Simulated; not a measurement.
**RbCl (Pm-3m), clamped-ion strain scan**

Theory: DFT r2SCAN, scalar-relativistic, plane waves, PAW. Cutoff 500 eV, Γ-centred 6×6×6 k-points, Gaussian smearing of 0.05 eV. No spin polarisation. Energies are free energies at this smearing, counted from the undisturbed cell; pressure is positive in compression.

Reference structure (as given, not relaxed at this level; it stands at -0.1 GPa; this CsCl-type form isn't the usual structure):

```yaml
crystal:
  lattice:
    - [3.93597, 0.00000, 0.00000]
    - [0.00000, 3.93597, 0.00000]
    - [0.00000, 0.00000, 3.93597]
  atoms:
    - { symbol: Rb, position: [0.00000, 0.00000, 0.00000] }
    - { symbol: Cl, position: [0.50000, 0.50000, 0.50000] }
```

The cell is strained by ε times the Voigt pattern (0, 1, 0, 0, 0, 0) (xx, yy, zz, yz, xz, xy; engineering shear) with fractional coordinates fixed.

```csv
ε,ΔE (meV/atom)
-0.0200,1.5
-0.0150,0.8
-0.0100,0.3
-0.0050,0.1
0.0000,0.0
0.0050,0.2
0.0100,0.5
0.0150,1.1
0.0175,1.4
0.0200,1.8
```

Question: Predict the pressure (GPa) at each point.

Answer:
```
      ε  pressure (GPa)
-0.0200             0.4
-0.0150             0.3
-0.0100             0.2
-0.0050             0.1
 0.0000            -0.1
 0.0050            -0.2
 0.0100            -0.2
 0.0150            -0.3
 0.0175            -0.4
 0.0200            -0.4
```

Run times: 10 of the runs behind this (r2SCAN single point; inputs of 2 atoms) took 3.3 to 5.8 s of wall time each (median 5.6 s), on one thread (processor not recorded). Launch command: `dft run input.yaml --threads 1 --pin off --max-ram 1228MiB --backend cpu --events-out ev --progress --plain --runs-dir out`. The program was a development build.
